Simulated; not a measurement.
## Cd on a Mg site in MgO, calculated

All numbers are calculated (PBE, no spin polarisation, no spin-orbit coupling; PAW set soft_2, 420 eV, k-mesh 2×2×2 shifted by half a step), not measured.

The relaxed host crystal (Kohn–Sham gap 4.46 eV):

```xyz
2
Lattice="0.0000 2.1268 2.1268 2.1268 0.0000 2.1268 2.1268 2.1268 0.0000" Properties=species:S:1:pos:R:3 pbc="T T T"
Mg    0.0000    0.0000    0.0000
O     2.1268    2.1268    2.1268
```

Supercell of 32 atoms, rows of the matrix [[-1,3,-1],[3,-1,-1],[-1,-1,-1]] times the cell vectors; Cd on a Mg site at (0.000, 0.000, 0.000) in fractions of the cell above. Atoms are relaxed at the host's cell.

Distances from the Cd atom (Å), by shell of the perfect crystal:

```
shell  perfect crystal  relaxed, charge 0
  6 O             2.13               2.24
```

```
charge  gap of the cell on the mesh (eV)           carriers
     0                              5.05  none in the bands
```

On this mesh the host's own supercell has a gap of 5.90 eV.

Formation energy of the neutral defect: 4.24 eV, taking atoms from and to the elements' standard states (no corrections for gases), so it belongs to those chemical potentials alone.

Caveats: semilocal functionals make gaps too small, which shifts levels too; small supercell, so energies and levels can be off by tenths of an eV; the atoms kept the symmetry of the start, so a distorted state could lie lower.

Cadmium replaces magnesium without changing the charge balance: both are divalent, so the neutral cell has no carriers in the bands. The main response is elastic. Cd²⁺ is larger than Mg²⁺ and pushes the neighbouring oxygens out from 2.13 to 2.24 Å, still short of the bond length in rock-salt CdO, so the surrounding lattice keeps the impurity under compression.

On the same mesh, the gap falls from 5.90 to 5.05 eV. The likely cause is the Cd 5s state, which lies lower than Mg 3s and pulls down the conduction-band edge; mixing of Cd 4d with O 2p may also raise the valence states. The gap alone can't separate the two contributions, nor tell a localised level from an alloy-like shift of the band edges at this high cadmium content.

The formation energy of 4.24 eV largely reflects the exchange of strong Mg–O bonding for weaker Cd–O bonding, with a strain contribution. Being referenced to the metals, it is no measure of the solubility of CdO in MgO.

Timing: 4 of the runs behind this (inputs of 2 to 32 atoms) took 0.62 to 8.2 s of wall time each, on 8 threads of Arm Neoverse V1. Of these: PBE cell relaxation (2 atoms), 1.8 s; PBE single point (32 atoms), 2.1 s; PBE relaxation (32 atoms), 8.2 s. Launch command: `dft run input.yaml --threads 8 --pin off --max-ram 16384MiB --backend cpu --events-out ev --progress --plain --runs-dir out`. This isn't a like-for-like benchmark. The machines were shared, so the times are rough. The program was a development build.
